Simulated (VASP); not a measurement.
## FeO: equation of state with PBE

Crystal: FeO.

```xyz
4
Lattice="2.6824 -1.5244 0.0000 2.6824 1.5244 0.0000 -0.2343 0.0000 5.2694" Properties=species:S:1:pos:R:3 pbc="T T T"
Fe   -0.1172    0.0000    2.6347
Fe    0.0000    0.0000    0.0000
O     1.6253    0.0000    3.9220
O     3.5051    0.0000    1.3474
```

The cell comes from a database or a generator and needn't be the stable form of this composition.

```json
{
  "Program": "VASP 6.6.1",
  "Task": "equation of state",
  "Functional": "PBE",
  "Potentials or basis": "VASP PAW PBE potentials, release 64 (Fe, O)",
  "Cutoff": "520 eV",
  "k mesh": "10 × 10 × 5",
  "Occupations": "fermi-dirac, width 0.05 eV",
  "Spin": "collinear spin, ferromagnetic start",
  "Starting moments": "[3.0, 3.0, 0.0, 0.0] μB"
}
```

```yaml
Equilibrium_volume: "10.14 Å³/atom (rough: see the caveat)"
Bulk_modulus_at_fixed_shape_and_positions: 184 GPa (rough)
```

Energy against volume, from the lowest point:
```
volume (Å³/atom)  energy (meV/atom)
          10.127               0.00
          10.343               2.18
          10.558               9.08
          10.774              20.17
          10.989              34.96
          11.205              53.07
          11.420              74.11
```

All runs of the series together: 34 min on 1 thread of Intel(R) Xeon(R) Platinum 8259CL CPU @ 2.50GHz (Skylake/Cascade Lake), with other jobs on the host.

Caveat: the minimum lies near or beyond the end of the volumes run; the cell was scaled at fixed shape and fractional positions, which overstates the stiffness of a crystal with free parameters, most of all of layers and chains.
